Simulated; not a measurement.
A first try at a band structure of Ni, space group Im-3m, using the program, Python API.

Input file `ni.extxyz`:
```text
1
Lattice="-1.38371547 1.38371547 1.38371547 1.38371547 -1.38371547 1.38371547 1.38371547 1.38371547 -1.38371547" Properties=species:S:1:pos:R:3:initial_magmoms:R:1 pbc="T T T"
Ni    0.00000000    0.00000000    0.00000000  1.50
```

`ni_bands.py`
```python
# -*- coding: utf-8 -*-
import dft as az
import numpy as np

system = az.Crystal.from_extxyz('old_ni.extxyz')

path = [
    ('G', (0.0, 0.0, 0.0)),
    ('H', (0.5, -0.5, 0.5)),
    ('N', (0.0, 0.0, 0.5)),
    ('G', (0.0, 0.0, 0.0)),
    ('P', (0.25, 0.25, 0.25)),
    ('H', (0.5, -0.5, 0.5)),
]
model = (
    system.calculation()
    .functional('pbesol')
    .basis(550)
    .kpoints(14)
    .occupations('fermi_dirac', width=0.1)
    .spin('collinear')
    .scf(tolerance=1e-09)
    .band_structure([point for _, point in path], intervals=4)
    .scf(extra_bands=8)
)
session = model.session()
planned = session.plan(threads=1)
res = planned.execute()
summary = res.report

n_atoms = len(summary['lattice']['sites'])
print('F =', round(summary['free_energy_ev'], 4), 'eV for', n_atoms, 'atoms')
print('E(sigma -> 0) =', round(summary['energy_sigma0_ev'], 4), 'eV, TS =', round(summary['entropy_ts_ev'], 5), 'eV')
print('closed by', summary['closed_by'], 'after', summary['n_iterations'], 'iterations')

bands = res.band_structure()
fermi = bands.fermi_energy_ev
print(f'zero of the bands: {fermi:.3f} eV, the Fermi level found on the SCF mesh')
for spin, channel in enumerate(bands.channels):
    levels = channel.eigenvalues_ev - fermi
    crossing = [b for b in range(levels.shape[1]) if levels[:, b].min() < 0 < levels[:, b].max()]
    print(f'channel {spin}: bands that cross the Fermi level on this path:', [b + 1 for b in crossing] or 'none')
    shown = crossing or sorted(np.argsort(np.abs(levels).min(axis=0))[:2])
    for k, row in zip(bands.kpoints_frac, levels[:, shown]):
        print(f'{k[0]:7.3f} {k[1]:7.3f} {k[2]:7.3f}  ', ' '.join(f'{e:8.3f}' for e in row))
```

```console
$ python ni_bands.py
Traceback (most recent call last):
  File "ni_bands.py", line 5, in <module>
    system = az.Crystal.from_extxyz('old_ni.extxyz')
  ...
FileNotFoundError: [Errno 2] No such file or directory: 'old_ni.extxyz'
```
(Library frames cut from the traceback.)

What is wrong, and how is it mended?

The fault: the structure file's name is wrong. The change:

```diff
--- before
+++ after
@@ -4,3 +4,3 @@
 
-system = az.Crystal.from_extxyz('old_ni.extxyz')
+system = az.Crystal.from_extxyz('ni.extxyz')
```

With that change:

```console
$ python ni_bands.py
F = -5804.8962 eV for 1 atoms
E(sigma -> 0) = -5804.867 eV, TS = 0.05858 eV
closed by deck_thresholds after 11 iterations
zero of the bands: 18.478 eV, the Fermi level found on the SCF mesh
channel 0: bands that cross the Fermi level on this path: [9, 10]
  0.000   0.000   0.000     -0.895   -0.895
  0.125  -0.125   0.125     -1.393   -0.710
  0.250  -0.250   0.250     -1.289    0.090
  0.375  -0.375   0.375     -0.527    4.423
  0.500  -0.500   0.500     -0.209    9.799
  0.375  -0.375   0.500     -0.175    7.831
  0.250  -0.250   0.500     -0.093    4.806
  0.125  -0.125   0.500     -0.009    2.049
  0.000   0.000   0.500      0.025    0.092
  0.000   0.000   0.375     -0.766   -0.378
  0.000   0.000   0.250     -1.123   -0.835
  0.000   0.000   0.125     -1.027   -0.882
  0.000   0.000   0.000     -0.895   -0.895
  0.062   0.062   0.062     -0.963   -0.963
  0.125   0.125   0.125     -0.915   -0.275
  0.187   0.187   0.187     -0.768    2.838
  0.250   0.250   0.250     -0.699    8.276
  0.312   0.062   0.312     -0.768    6.537
  0.375  -0.125   0.375     -0.732    6.710
  0.437  -0.312   0.437     -0.399    8.341
  0.500  -0.500   0.500     -0.209    9.799
channel 1: bands that cross the Fermi level on this path: [7, 8, 9, 10]
  0.000   0.000   0.000     -1.788   -1.788   -0.423   -0.423
  0.125  -0.125   0.125     -1.776   -1.471   -0.946   -0.231
  0.250  -0.250   0.250     -1.416   -1.416   -0.696    0.498
  0.375  -0.375   0.375     -0.387   -0.387    0.094    4.571
  0.500  -0.500   0.500      0.424    0.424    0.424    9.832
  0.375  -0.375   0.500     -0.225   -0.069    0.459    7.922
  0.250  -0.250   0.500     -1.465   -0.883    0.545    4.950
  0.125  -0.125   0.500     -1.872   -0.736    0.631    2.218
  0.000   0.000   0.500     -0.456   -0.246    0.079    0.667
  0.000   0.000   0.375     -1.439   -0.486   -0.285    0.246
  0.000   0.000   0.250     -1.987   -0.669   -0.632   -0.359
  0.000   0.000   0.125     -1.821   -1.477   -0.559   -0.409
  0.000   0.000   0.000     -1.788   -1.788   -0.423   -0.423
  0.062   0.062   0.062     -1.982   -1.243   -0.491   -0.491
  0.125   0.125   0.125     -2.522   -0.430   -0.430    0.294
  0.187   0.187   0.187     -2.908   -0.277   -0.277    3.227
  0.250   0.250   0.250     -2.855   -0.213   -0.213    8.479
  0.312   0.062   0.312     -2.665   -0.260   -0.260    6.759
  0.375  -0.125   0.375     -2.573   -0.162   -0.162    6.899
  0.437  -0.312   0.437     -0.747    0.216    0.216    8.451
  0.500  -0.500   0.500      0.424    0.424    0.424    9.832
```

Reading the output:
- Absolute energies stand on the zero of these potentials, so only differences at equal settings mean something. A total without «per atom» is that of the cell as typed.
- The mesh is modest for a metal, so energies can be off by several to tens of meV an atom and pressures by half a GPa or more; differences at equal mesh fare better.
- This isn't the structure that Ni takes at ambient conditions.
- Gaps and levels are Kohn-Sham values on a finite set of k-points.
- Timing: 10 s on 1 thread of Arm Neoverse N1, with other jobs on the host, peak memory 0.36 GiB.
